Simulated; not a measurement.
The cell is COD entry 1010896, as deposited and not checked against the literature; nothing was relaxed. It differs from other determinations.

Input and log of a run on LiH: DFT, PBE, all-electron LAPW, scalar-relativistic.

```yaml
crystal:
  lattice:
    - [0.0, 2.0325, 2.0325]
    - [2.0325, 0.0, 2.0325]
    - [2.0325, 2.0325, 0.0]
  atoms:
    - { symbol: Li, position: [0.0, 0.0, 0.0] }
    - { symbol: H, position: [0.5, 0.5, 0.5] }
kpoints:
  mp_grid: { grid: [11, 11, 11] }
  band_path:
    path:
      - [0.0, 0.0, 0.0]
      - [0.5, 0.0, 0.5]
      - [0.625, 0.25, 0.625]
      - [0.375, 0.375, 0.75]
      - [0.0, 0.0, 0.0]
      - [0.5, 0.5, 0.5]
      - [0.5, 0.25, 0.75]
      - [0.5, 0.0, 0.5]
    npoints: 8
scf:
  occupations: { method: fermi_dirac, width: 0.03 }
hamiltonian:
  xc: pbe
  pseudopotentials: { kind: all_electron, lapw: { basis_error: 0.001 } }
output:
  forces: true
  stress: true
  eigenvalues: true
  populations: true
  dos: { projected: true, de: 0.2, e_range: [-14, 8] }
```

Output:

```
Li: projections on atomic orbitals take those of the free atom 1s2 2s1, of charge +0.00 (hamiltonian.pseudopotentials.projection_atoms)
H: projections on atomic orbitals take those of the free atom 1s1, of charge +0.00 (hamiltonian.pseudopotentials.projection_atoms)
LAPW: plane waves up to 6.806 Å⁻¹, error target 1.0e-3 eV per atom; small_component_spin mean_spin; H in spheres of 0.946 Å, 1 of its electrons in bands, Dirac shells []; Li in spheres of 1.087 Å, 3 of its electrons in bands, Dirac shells []
Engine: dft
Pseudopotentials: kind: all_electron
Pseudopotential: Li, LAPW, valence charge 3, Koelling and Harmon's equation, gaussian nucleus
Pseudopotential: H, LAPW, valence charge 1, Koelling and Harmon's equation, gaussian nucleus
Functional definition: PBE
  parameter kappa = 0.804
  parameter beta = 0.06672455060314922
  exchange = pbe_x(kappa = kappa, mu = beta*pi^2/3)
  correlation = pbe_c(beta = beta)
Crystal: 2 atoms, lattice volume = 16.793 Å³
Basis set: ecut = 176.46669452120963 eV, 89 PW (Γ), exchange–correlation at level 2
Bands: 6, of which v1, the nominal top of the filled ones, is band 2 counted from 1 (1 counted from 0)
Symmetry: 48 space group operations
Space group: Fm-3m (ITA 225), of the structure as read, at distance tolerance 2.6e-5 Å
k-points: 56 of 1331
Non-local potential: Li, projectors of the file, none
Non-local potential: H, projectors of the file, none
Initial density: superposition of atomic densities (chi_scale 0.1, normalization cell, long waves kept (reshape's long-wave potential 0.00 eV rms))
Initial wavefunctions: plane waves of lowest kinetic energy (no species holds an atomic orbital)
Functional: x = pbe(κ = 0.804, μ = 0.2195149727645171), c = pbe(β = 0.06672455060314922)
iter 1 solved again at ethr=8.64e-3 eV; its pass at ethr=1.00e-1 eV (dr2=3.46e-1 eV) is discarded
SCF iter   1: F=—  HF=-221.619084 eV  |F-HF|=—  |Δ(HF+E_count)|=         —  Δρ=4.46e-2  dr2=3.46e-1  ethr=8.64e-3  ⟨swp⟩=2.0  Hψ=2655  notcnv=0
preconditioner: auto → none  [insulator: Δε(μ)=4.021 eV  Ē_g=14.311 eV  σ=0.030 eV  W_gap=1.00  n_scr=0 (ndim 8)  ℏωp=12.8 eV  f_vac=0.000  D(μ)=0.00/eV (n_scr^D=0)  ε∞_Penn≈1.8]
SCF iter   2: F=—  HF=-221.406564 eV  |F-HF|=—  |Δ(HF+E_count)|=   2.13e-1  Δρ=1.53e-2  dr2=4.10e-2  ethr=8.64e-3  ⟨swp⟩=2.0  Hψ=1008  notcnv=0
iter 3 solved again at ethr=3.79e-6 eV; its pass at ethr=1.03e-3 eV (dr2=1.52e-4 eV) is discarded
SCF iter   3: F=—  HF=-221.388140 eV  |F-HF|=—  |Δ(HF+E_count)|=   1.84e-2  Δρ=1.01e-3  dr2=1.52e-4  ethr=3.79e-6  ⟨swp⟩=2.0  Hψ=1705  notcnv=0
SCF iter   4: F=—  HF=-221.388604 eV  |F-HF|=—  |Δ(HF+E_count)|=         —  Δρ=9.99e-5  dr2=1.74e-6  ethr=3.79e-6  ⟨swp⟩=2.8  Hψ=996  notcnv=0
the basis was enlarged: its passes take 43.2 KiB over the memory plan, 1 of 1 planned eigensolver slots
SCF iter   5: F=-221.388604 eV  HF=-221.388604 eV  |F-HF|=3.15e-8  |Δ(HF+E_count)|=   7.06e-7  Δρ=3.34e-6  dr2=1.66e-9  ethr=4.36e-8  ⟨swp⟩=2.2  Hψ=796  notcnv=0
SCF 1 converged in 5 iterations: F = -221.388604 eV  dr2 = 1.66e-9
NSCF: frozen V_eff on 57 k-points
SCF converged after 5 iterations
Free energy (F): -221.388604 eV
Harris-Foulkes:  -221.388604 eV  (|F-HF|=3.15e-8)
Internal energy: -221.388604 eV  (E = F + TS)
E sigma→0 (E₀):  -221.388604 eV
Fermi energy:    1.937169 eV
--- Per-component energies (eV) ---
  E_band       = -91.520943
  E_kinetic    = 218.685859
  E_xc         = -61.202574
  E_electrostatic = -378.871889  (all electrons and nuclei)
  E_smearing   = -0.000000  (= −TS)
  E_closure    = 0.000000  (closes the sum)
  E_atoms      = -215.272876  (free atoms, spherical and without spin; not in F)
  Σ components = -221.388604   (vs F -221.388604, Δ=0.00e0)
  Basis errors (estimates in eV, not in F): energy 3.0e-4 per atom: plane waves 2.8e-4 (1.5e-4 summed), levels above the bands 6.9e-221, relativity 9.7e-10, radial functions 2.4e-5, core shells 0.0e0; eigenvalues (radial functions only) 4.2e-4; not estimated: angular momenta, meshes, grids; target (lapw.basis_error) 1.0e-3; muffin-tin radii H 0.946 Å, Li 1.087 Å
--- Forces (eV/Å), atoms counted from 1 ---
  atom   1  Li    -0.00000000     0.00000000     0.00000000
  atom   2  H      0.00000000     0.00000000     0.00000000
  max |Σ_I F_I| component: 1.03e-31 eV/Å
--- Stress (GPa, compression-positive) ---
       -1.467152       0.000000       0.000000
        0.000000      -1.467152      -0.000000
        0.000000      -0.000000      -1.467152
  P = ⅓ Tr σ = -1.4672 GPa (-14.672 kbar)
--- Band table (eV; the first three rows and the last of 56) ---
  k-point 0: bands = ["-43.9295", "-4.9026", "15.9288", "17.8342", "17.8342", "17.8342"]
  k-point 1: bands = ["-43.9264", "-4.7583", "14.7989", "16.9554", "17.5180", "17.5180"]
  k-point 2: bands = ["-43.9180", "-4.3342", "12.0497", "15.7861", "16.9600", "16.9600"]
  k-point 55: bands = ["-43.8783", "0.0349", "5.3023", "6.1925", "11.9139", "17.3710"]
--- Löwdin populations: 2 sites ---
  site symbol       q [e]
     0     Li      2.3887
     1      H      1.5626
  spilling = 0.012166 (of n_electrons = 4.000000)
```

The run behind this (2 atoms in its input) took 3.8 s of wall time on one thread (processor not recorded). The program was a development build.
